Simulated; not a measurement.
# ZrN: relaxing cell and atoms and phonons

Aim: for ZrN, 2 runs in a chain (relaxing cell and atoms and phonons).

The COD entry's cell or inner coordinates are ideal or old and differ from later refinements, so a difference from it is no clean test against experiment.

Program: an electronic-structure code. Level of theory: DFT PBE, scalar-relativistic, plane waves, PAW. These are calculated values, not measurements.

**1. The structure to begin with**

It takes space group Fm-3m (No. 225, cubic). Conventional cell: a = 4.600 Å, b = 4.600 Å, c = 4.600 Å, α = 90.00°, β = 90.00°, γ = 90.00°. Around Zr (site symmetry m-3m) lie 6 N at 2.30 Å. N (site symmetry m-3m) is surrounded by 6 Zr at 2.30 Å.

Coordinates:

```cif
data_structure
_symmetry_space_group_name_H-M 'P 1'
_symmetry_Int_Tables_number 1
_cell_length_a 3.2527
_cell_length_b 3.2527
_cell_length_c 3.2527
_cell_angle_alpha 60.000
_cell_angle_beta 60.000
_cell_angle_gamma 60.000
_cell_volume 24.33
loop_
_atom_site_label
_atom_site_type_symbol
_atom_site_fract_x
_atom_site_fract_y
_atom_site_fract_z
_atom_site_occupancy
Zr1 Zr 0.50000 0.50000 0.50000 1
N1 N 0.00000 0.00000 0.00000 1
```

The structure rests on an entry of the Crystallography Open Database; cell or positions may have been set otherwise for this series.

**2. Relaxing cell and atoms: ZrN, no spin, 32 GPa**

File input.yaml:

```yaml
crystal:
  lattice:
    - [0.0, 2.3, 2.3]
    - [2.3, 0.0, 2.3]
    - [2.3, 2.3, 0.0]
  atoms:
    - { symbol: Zr, position: [0.5, 0.5, 0.5] }
    - { symbol: "N", position: [0.0, 0.0, 0.0] }
scf:
  occupations: { method: methfessel_paxton, width: 0.1 }
output:
  forces: true
  stress: true
  eigenvalues: true
  write_density: true
  write_potential: true
  elf: true
  volumetric_format: npy
hamiltonian:
  xc: pbe
relax:
  f_tol: 0.002
  adjacent_minimum: "off"
  cell: { stress_tol: 0.05, p_target: 32 }
kpoints:
  mp_grid: { grid: [16, 16, 16] }
```

Command:

```sh
$ dft run input.yaml --threads 4 --pin off --max-ram 12288MiB --backend cpu --events-out ev --progress --plain --runs-dir out
```

Standard output:

```text
Warning: RAYON_NUM_THREADS=4 ignored (pool sized by the plan → 4); use --threads N
Engine: dft, x86_64-unknown-linux-gnu
Pseudopotentials: kind: paw
Pseudopotential: Zr, paw, valence charge 12, recommended cutoff 420 eV (normal), Zr.paw
Pseudopotential: N, paw, valence charge 5, recommended cutoff 420 eV (normal), N.paw
Functional definition: PBE
  parameter kappa = 0.804
  parameter beta = 0.06672455060314922
  exchange = pbe_x(kappa = kappa, mu = beta*pi^2/3)
  correlation = pbe_c(beta = beta)
Crystal: 2 atoms, lattice volume = 24.334 Å³
Basis set: ecut = 420 eV, 531 PW (Γ), exchange–correlation on 48×48×48 points (8 copies of the dense FFT grid, shifted against one another)
Bands: 13, of which v1, the nominal top of the filled ones, is band 9 counted from 1 (8 counted from 0)
Symmetry: 48 space group operations
Space group: Fm-3m (ITA 225), of the structure as read, at distance tolerance 2.9e-5 Å
k-points: 145 of 4096
Non-local potential: Zr, projectors of the file, l = 0: 3, l = 1: 2, l = 2: 2, l = 3: 2
Non-local potential: N, projectors of the file, l = 0: 2, l = 1: 2, l = 2: 1
PAW form: soft (Blöchl's): semilocal exchange-correlation on the pseudo side does not see the compensation charge
PAW one-centre angular grid: Zr, 590 points (default); XC on 64 Gauss nodes
PAW one-centre angular grid: N, 110 points (default); XC on 64 Gauss nodes
Initial density: superposition of atomic densities (neutral atoms: chi_scale 0, normalization atom), corrected by the library's trained network
Initial wavefunctions: pseudopotential atomic-orbital guess
Functional: x = pbe(κ = 0.804, μ = 0.2195149727645171), c = pbe(β = 0.06672455060314922)
SCF iter   1: F=—  HF=-4571.311149 eV  |F-HF|=—  |Δ(HF+E_count)|=         —  Δρ=1.42e-3  dr2=5.87e-4  ethr=1.77e-3  ⟨swp⟩=5.0  Hψ=9133  notcnv=0
preconditioner: auto → none  [metal: Δε(μ)=0.013 eV  Ē_g=18.795 eV  σ=0.100 eV  W_gap=0.11  n_scr=8 (ndim 8)  ℏωp=29.2 eV  f_vac=0.000  D(μ)=0.88/eV (n_scr^D=8)  sad-step TF]
SCF iter   2: F=—  HF=-4571.310890 eV  |F-HF|=—  |Δ(HF+E_count)|=   2.59e-4  S|Δr|=    0.00e0  Δρ=9.00e-4  dr2=2.55e-4  ethr=3.46e-6  ⟨swp⟩=2.6  Hψ=4026  notcnv=0
SCF iter   3: F=—  HF=-4571.310870 eV  |F-HF|=—  |Δ(HF+E_count)|=   2.00e-5  S|Δr|=    0.00e0  Δρ=2.63e-4  dr2=1.48e-5  ethr=1.50e-6  ⟨swp⟩=2.1  Hψ=2296  notcnv=0
SCF iter   4: F=—  HF=-4571.310860 eV  |F-HF|=—  |Δ(HF+E_count)|=   9.74e-6  S|Δr|=    0.00e0  Δρ=5.89e-5  dr2=5.86e-7  ethr=8.72e-8  ⟨swp⟩=2.0  Hψ=3038  notcnv=0
SCF iter   5: F=-4571.310861 eV  HF=-4571.310861 eV  |F-HF|=1.23e-8  |Δ(HF+E_count)|=   9.33e-8  S|Δr|=    0.00e0  Δρ=1.06e-5  dr2=1.48e-8  ethr=5.88e-10  ⟨swp⟩=9.5  Hψ=12758  notcnv=0
SCF 1 converged in 5 iterations: F = -4571.310861 eV  dr2 = 1.48e-8
relax step   1: F+E_penalty+E_count = -4571.31086053 eV  Δ(F+E_penalty+E_count) = +0.000e0 eV  max|allowed force component| = 2.150e-29 eV/Å  Δτ_max = 0.0000 Å  P = -0.871 GPa  Ω = 24.334 Å³  (5 SCF iters, dr2 threshold 1.00e-7 eV, accepted)
Crystal: 2 atoms, lattice volume = 20.946 Å³
Basis set: ecut = 420 eV, 411 PW (Γ), exchange–correlation on 48×48×48 points (8 copies of the dense FFT grid, shifted against one another)
Initial density: handed on by an earlier stage of this run
Initial wavefunctions: those handed on with the density
iter 1 solved again at ethr=7.98e-4 eV; its pass at ethr=3.10e-3 eV (dr2=1.36e-1 eV) is discarded
SCF iter   1: F=—  HF=-4570.896102 eV  |F-HF|=—  |Δ(HF+E_count)|=         —  Δρ=2.52e-2  dr2=1.36e-1  ethr=7.98e-4  ⟨swp⟩=1.0  Hψ=12304  notcnv=0
preconditioner: auto → none  [metal: Δε(μ)=0.059 eV  Ē_g=19.827 eV  σ=0.100 eV  W_gap=0.45  n_scr=8 (ndim 8)  ℏωp=31.4 eV  f_vac=0.000  D(μ)=0.74/eV (n_scr^D=8)]
SCF iter   2: F=—  HF=-4570.864945 eV  |F-HF|=—  |Δ(HF+E_count)|=   3.12e-2  S|Δr|=    0.00e0  Δρ=6.79e-3  dr2=1.18e-2  ethr=7.98e-4  ⟨swp⟩=2.1  Hψ=2988  notcnv=0
SCF iter   3: F=—  HF=-4570.862261 eV  |F-HF|=—  |Δ(HF+E_count)|=   2.68e-3  S|Δr|=    0.00e0  Δρ=1.14e-3  dr2=1.85e-4  ethr=6.96e-5  ⟨swp⟩=2.0  Hψ=2333  notcnv=0
SCF iter   4: F=—  HF=-4570.862253 eV  |F-HF|=—  |Δ(HF+E_count)|=   8.55e-6  S|Δr|=    0.00e0  Δρ=1.59e-4  dr2=2.65e-6  ethr=1.09e-6  ⟨swp⟩=2.2  Hψ=2478  notcnv=0
SCF iter   5: F=-4570.862254 eV  HF=-4570.862254 eV  |F-HF|=1.50e-8  |Δ(HF+E_count)|=   8.07e-7  S|Δr|=    0.00e0  Δρ=1.46e-5  dr2=1.52e-8  ethr=1.18e-9  ⟨swp⟩=9.9  Hψ=13897  notcnv=0
SCF 2 converged in 5 iterations: F = -4570.862254 eV  dr2 = 1.52e-8
relax step   2: F+E_penalty+E_count = -4570.86225359 eV  Δ(F+E_penalty+E_count) = +4.486e-1 eV  max|allowed force component| = 5.312e-29 eV/Å  Δτ_max = 0.0000 Å  P = +50.329 GPa  Ω = 20.946 Å³  energy of the carried Pulay correction = +8.260e-3 eV  (5 SCF iters, dr2 threshold 2.00e-7 eV, accepted)
Crystal: 2 atoms, lattice volume = 22.044 Å³
iter 1 solved again at ethr=1.38e-4 eV; its pass at ethr=3.10e-3 eV (dr2=2.34e-2 eV) is discarded
SCF iter   1: F=—  HF=-4571.135593 eV  |F-HF|=—  |Δ(HF+E_count)|=         —  Δρ=1.00e-2  dr2=2.33e-2  ethr=1.38e-4  ⟨swp⟩=1.0  Hψ=11984  notcnv=0
preconditioner: auto → none  [metal: Δε(μ)=0.025 eV  Ē_g=19.397 eV  σ=0.100 eV  W_gap=0.21  n_scr=8 (ndim 8)  ℏωp=30.6 eV  f_vac=0.000  D(μ)=0.86/eV (n_scr^D=8)]
SCF iter   2: F=—  HF=-4571.130511 eV  |F-HF|=—  |Δ(HF+E_count)|=   5.08e-3  S|Δr|=    0.00e0  Δρ=2.79e-3  dr2=2.17e-3  ethr=1.37e-4  ⟨swp⟩=2.1  Hψ=2200  notcnv=0
SCF iter   3: F=—  HF=-4571.130022 eV  |F-HF|=—  |Δ(HF+E_count)|=   4.89e-4  S|Δr|=    0.00e0  Δρ=4.55e-4  dr2=3.64e-5  ethr=1.28e-5  ⟨swp⟩=2.1  Hψ=2255  notcnv=0
SCF iter   4: F=—  HF=-4571.130015 eV  |F-HF|=—  |Δ(HF+E_count)|=   7.30e-6  S|Δr|=    0.00e0  Δρ=6.15e-5  dr2=3.80e-7  ethr=2.14e-7  ⟨swp⟩=2.3  Hψ=2595  notcnv=0
SCF iter   5: F=-4571.130015 eV  HF=-4571.130015 eV  |F-HF|=2.28e-9  |Δ(HF+E_count)|=   1.64e-7  S|Δr|=    0.00e0  Δρ=5.10e-6  dr2=1.96e-9  ethr=1.18e-9  ⟨swp⟩=8.9  Hψ=12571  notcnv=0
SCF 3 converged in 5 iterations: F = -4571.130015 eV  dr2 = 1.96e-9
relax step   3: F+E_penalty+E_count = -4571.13001528 eV  Δ(F+E_penalty+E_count) = -2.678e-1 eV  max|allowed force component| = 9.894e-30 eV/Å  Δτ_max = 0.0000 Å  P = +29.435 GPa  Ω = 22.044 Å³  energy of the carried Pulay correction = +5.449e-3 eV  (5 SCF iters, dr2 threshold 2.00e-7 eV, accepted)
[... 8 lines left out ...]
relax step   4: F+E_penalty+E_count = -4571.10340691 eV  Δ(F+E_penalty+E_count) = +2.661e-2 eV  max|allowed force component| = 8.020e-30 eV/Å  Δτ_max = 0.0000 Å  P = +31.842 GPa  Ω = 21.903 Å³  energy of the carried Pulay correction = +5.802e-3 eV  (4 SCF iters, dr2 threshold 2.00e-7 eV, accepted)
[... 7 lines left out ...]
relax step   5: F+E_penalty+E_count = -4571.10159312 eV  Δ(F+E_penalty+E_count) = +1.814e-3 eV  max|allowed force component| = 4.049e-29 eV/Å  Δτ_max = 0.0000 Å  P = +32.001 GPa  Ω = 21.894 Å³  energy of the carried Pulay correction = +5.825e-3 eV  (3 SCF iters, dr2 threshold 6.27e-8 eV, accepted)
[... 9 lines left out ...]
relax step   6: F+E_penalty+E_count = -4571.09797239 eV  Δ(F+E_penalty+E_count) = +3.621e-3 eV  max|allowed force component| = 4.786e-29 eV/Å  Δτ_max = 0.0000 Å  P = +31.737 GPa  Ω = 21.894 Å³  stress off target by 2.63e-1 GPa  SCF on the basis re-selected at this cell (its energy is not comparable with the rows above)  (5 SCF iters)
[... 8 lines left out ...]
relax step   7: F+E_penalty+E_count = -4571.09499639 eV  Δ(F+E_penalty+E_count) = +2.976e-3 eV  max|allowed force component| = 3.918e-29 eV/Å  Δτ_max = 0.0000 Å  P = +32.001 GPa  Ω = 21.879 Å³  energy of the carried Pulay correction = +3.960e-5 eV  (3 SCF iters, dr2 threshold 1.73e-7 eV, accepted)
iter 1 solved again at ethr=1.57e-8 eV; its pass at ethr=3.10e-3 eV (dr2=2.66e-6 eV) is discarded
SCF iter   1: F=—  HF=-4571.094947 eV  |F-HF|=—  |Δ(HF+E_count)|=         —  Δρ=8.05e-6  dr2=6.37e-9  ethr=1.57e-8  ⟨swp⟩=3.2  Hψ=15310  notcnv=0
preconditioner: auto → none  [metal: Δε(μ)=0.017 eV  Ē_g=19.478 eV  σ=0.100 eV  W_gap=0.14  n_scr=8 (ndim 8)  ℏωp=30.7 eV  f_vac=0.000  D(μ)=0.84/eV (n_scr^D=8)]
SCF iter   2: F=—  HF=-4571.094942 eV  |F-HF|=—  |Δ(HF+E_count)|=   5.14e-6  S|Δr|=    0.00e0  Δρ=3.89e-6  dr2=1.61e-9  ethr=3.75e-11  ⟨swp⟩=2.2  Hψ=2918  notcnv=0
SCF iter   3: F=-4571.094942 eV  HF=-4571.094942 eV  |F-HF|=5.46e-12  |Δ(HF+E_count)|=  3.46e-11  S|Δr|=    0.00e0  Δρ=2.55e-7  dr2=7.01e-12  ethr=1.00e-12  ⟨swp⟩=4.6  Hψ=8725  notcnv=0
SCF 8 converged in 3 iterations: F = -4571.094942 eV  dr2 = 7.01e-12
relax step   8: F+E_penalty+E_count = -4571.09494163 eV  Δ(F+E_penalty+E_count) = +5.476e-5 eV  max|allowed force component| = 7.047e-29 eV/Å  Δτ_max = 0.0000 Å  P = +31.999 GPa  Ω = 21.879 Å³  stress off target by 6.70e-4 GPa  SCF on the basis re-selected at this cell (its energy is not comparable with the rows above)  (3 SCF iters)
basis re-selected at this cell: Δ(F+E_penalty+E_count) = +5.476e-5 eV, ΔP = -0.002 GPa vs the last step (what re-selecting the basis moved, of the pressure what is left beyond the Pulay correction that the steps carried, after the strain that the cell walked since its last selection, with what the two solves' SCF thresholds leave and, on support functions, any second-order correction that the steps lacked; it is no measure of the basis error at this ecutwfc). This SCF's stress stands 6.70e-4 GPa from its target on what of the cell is left free (relax.cell.stress_tol is 5.00e-2 GPa) and its largest allowed force component is 7.05e-29 eV/Å (relax.f_tol is 2.00e-3 eV/Å): within both
SCF converged after 3 iterations
Stability not checked: this state was not tested for a lower state beside it, because cold or Methfessel-Paxton smearing, or corrected tetrahedra, fill the levels in a way that the test cannot read (fill_not_monotonic; see scf.lower_state_search)
Free energy (F): -4571.094942 eV
Harris-Foulkes:  -4571.094942 eV  (|F-HF|=5.46e-12)
Internal energy: -4571.094342 eV  (E = F + TS)
E sigma→0 (E₀):  -4571.094792 eV
Entropy (-TS):   -0.000599 eV (-0.300 meV/atom)
Fermi energy:    19.551722 eV
Step filling:    the computed levels leave a gap of 0.0170 eV = 0.2 smearing widths at the electron count; against every level under it full and every level over it empty, smearing changes F+E_penalty+E_count by -0.455 meV and its σ→0 estimate by -0.305 meV
--- Per-component energies (eV) ---
  E_band       = 5.538212
  E_kinetic    = 475.229639
  E_local      = -567.020444  (includes V_loc(G=0)·N_el)
  E_nonlocal   = 123.530196
  E_hartree    = 173.234204
  E_xc         = -226.494472
  E_vxc        = -273.744750  (∫ρ·V_xc dr)
  E_paw        = -3080.985792  (= ΣΔE_a)
  E_vpaw       = -98.924996  (= ΣTr[D̂ρ^β])
  E_aug_tail   = 0.000121  (compensation charges beyond the density's cutoff)
  E_ewald      = -1468.587793
  E_smearing   = -0.000599  (= −TS)
  E_closure    = 0.000000  (closes the sum)
  Σ components = -4571.094942   (vs F -4571.094942, Δ=0.00e0)
--- Forces (eV/Å), atoms counted from 1 ---
  atom   1  Zr     0.00000000     0.00000000    -0.00000000
  atom   2  N     -0.00000000     0.00000000     0.00000000
  max |Σ_I F_I| component: 1.28e-28 eV/Å
--- Stress (GPa, compression-positive) ---
       31.999330       0.000000      -0.000000
        0.000000      31.999330       0.000000
       -0.000000       0.000000      31.999330
  P = ⅓ Tr σ = 31.9993 GPa (319.993 kbar)
--- Band table (eV; the first three rows and the last of 145) ---
  k-point 0: bands = ["-29.7821", "-7.2856", "-7.2856", "-7.2856", "2.8766", "16.7686", "16.7686", "16.7686", "19.1081", "19.1081", "19.1081", "21.3636", "21.3636"]
  k-point 1: bands = ["-29.7740", "-7.3581", "-7.2903", "-7.2903", "2.9785", "16.4041", "16.5005", "16.5005", "19.2452", "19.2452", "19.2481", "21.7001", "21.7001"]
  k-point 2: bands = ["-29.7509", "-7.5587", "-7.3037", "-7.3037", "3.2653", "15.5739", "15.8983", "15.8983", "19.5194", "19.5976", "19.5976", "22.5554", "22.5554"]
  k-point 144: bands = ["-29.4937", "-8.1851", "-8.1851", "-7.8848", "4.0897", "13.7427", "14.7349", "14.7349", "20.6987", "20.6987", "24.7938", "25.0772", "26.3571"]
--- Relaxed structure (6 steps of the walk, 6 accepted, 2 SCFs on fresh bases) ---
  F+E_penalty+E_count = -4571.09494163 eV   max|allowed force component| = 7.047e-29 eV/Å   (the final SCF, on the basis selected at the relaxed cell)
  cell:  # Å, volume = 21.8791 Å³
    - [3.1328577635346584e-33, 2.219897538836972, 2.219897538836972]
    - [2.219897538836972, 1.5847402022345322e-33, 2.219897538836972]
    - [2.219897538836972, 2.219897538836972, -1.1906451367492745e-33]
  atoms:
    - { symbol: Zr, position: [0.49999999999999994, 0.49999999999999994, 0.49999999999999994] }
    - { symbol: N, position: [-3.314553346314631e-35, 3.140103170192956e-35, 3.8379038746807673e-35] }
```

Run time: 4.8 s. Hardware: 4 threads of Intel Xeon Platinum 8488C (Sapphire Rapids), shared host; peak memory 0.42 GiB.

Relaxation path:

| step | energy from step 1 (eV/cell) | largest force component (eV/Å) | pressure (GPa) | volume (Å³) |
| --- | --- | --- | --- | --- |
| 1 | 0.0000 | 0.0000 | -0.87 | 24.33 |
| 2 | 0.4486 | 0.0000 | 50.33 | 20.95 |
| 3 | 0.1808 | 0.0000 | 29.44 | 22.04 |
| 4 | 0.2075 | 0.0000 | 31.84 | 21.90 |
| 5 | 0.2093 | 0.0000 | 32.00 | 21.89 |
| 6 | 0.2129 | 0.0000 | 31.74 | 21.89 |
| 7 | 0.2159 | 0.0000 | 32.00 | 21.88 |
| 8 | 0.2159 | 0.0000 | 32.00 | 21.88 |

Step 1 is the start. Steps 6, 8 each repeat the geometry before them on a plane-wave basis chosen anew, so the energy can jump there without any move.

Lengths and angles in the start's conventional setting:

«Before» is this run's own start.

|  | before | after | change |
| --- | --- | --- | --- |
| a (Å) | 4.600 | 4.440 | -3.5 % |
| b (Å) | 4.600 | 4.440 | -3.5 % |
| c (Å) | 4.600 | 4.440 | -3.5 % |
| volume (Å³/atom) | 12.17 | 10.94 | -10.1 % |
| shortest distance (Å) | 2.300 | 2.220 | -3.5 % |
| space group (0.01 Å) | Fm-3m | Fm-3m | same |

The run keeps the 48 symmetry operations of the start, so it could not have lowered the symmetry.

Axes a, b and c in the maps are those of this run's conventional cell (a, b, c = 4.440, 4.440, 4.440 Å).

Density in a lattice plane of the grid's cell (edges 4.44 and 4.44 Å, at 0.000 of the third edge), which holds Zr and N.

Ten even steps from ' ' (0.20 e/Å³) to '@' (4.01 e/Å³):
```
%%%%**--::..  ..==##@@@@%%@@@@##==..  ..::--**%%
**++==::..    ..::++##@@@@@@##++::..    ..::==++
--::::..        ..::==++**++==::..        ..::::
....                ..::::::..                ..
..                      ..                      
::::..                ......                ..::
**++==::..        ..::::--::::..        ..::==++
@@@@##++::..    ..::==++**++==::..    ..::++##@@
%%@@@@##==..  ..::--**%%%%%%**--::..  ..==##@@@@
**%%@@%%==::....::==##@@%%@@##==::....::==%%@@%%
%%@@@@##==..  ..::--**%%%%%%**--::..  ..==##@@@@
@@@@##++::..    ..::==++**++==::..    ..::++##@@
**++==::..        ..::::--::::..        ..::==++
::::..                ......                ..::
..                      ..                      
....                ..::::::..                ..
--::::..        ..::==++**++==::..        ..::::
**++==::..    ..::++##@@@@@@##++::..    ..::==++
%%%%**--::..  ..==##@@@@%%@@@@##==..  ..::--**%%
%%@@##==::....::==%%@@%%**%%@@%%==::....::==##@@
```
Columns run along the first of these edges and rows up along the second, over one cell in 24 and 20 even steps from the bottom left corner. Atoms in the plane (fractional): Zr at (0.00, 0.50), Zr at (0.50, 0.00), N at (0.00, 0.00), N at (0.50, 0.50).

ELF in the same plane.

Values, 12 rows by 12 columns:
```
0.56 0.76 0.69 0.21 0.58 0.78 0.57 0.77 0.58 0.21 0.69 0.76
0.72 0.69 0.50 0.17 0.25 0.58 0.66 0.58 0.25 0.17 0.50 0.69
0.24 0.21 0.17 0.15 0.17 0.21 0.24 0.21 0.17 0.14 0.17 0.21
0.66 0.58 0.25 0.17 0.50 0.69 0.72 0.69 0.50 0.17 0.25 0.58
0.57 0.78 0.58 0.21 0.69 0.76 0.56 0.76 0.69 0.21 0.58 0.77
0.00 0.57 0.66 0.24 0.72 0.56 0.01 0.56 0.72 0.24 0.66 0.57
0.57 0.77 0.58 0.21 0.69 0.76 0.56 0.76 0.69 0.21 0.58 0.78
0.66 0.58 0.25 0.17 0.50 0.69 0.72 0.69 0.50 0.17 0.25 0.58
0.24 0.21 0.17 0.14 0.17 0.21 0.24 0.21 0.17 0.15 0.17 0.21
0.72 0.69 0.50 0.17 0.25 0.58 0.66 0.58 0.25 0.17 0.50 0.69
0.56 0.76 0.69 0.21 0.58 0.77 0.57 0.78 0.58 0.21 0.69 0.76
0.01 0.56 0.72 0.24 0.66 0.57 0.00 0.57 0.66 0.24 0.72 0.56
```
Columns run along the first of these edges and rows up along the second, over one cell in 12 and 12 even steps from the bottom left corner. Atoms in the plane (fractional): Zr at (0.00, 0.50), Zr at (0.50, 0.00), N at (0.00, 0.00), N at (0.50, 0.50).

Both are smooth fields of the valence electrons: close to the nuclei they are not physical.

Outside the cores ELF peaks at 0.82 in the shell around N, 0.7 Å from N.

[end of part 1 of 2]
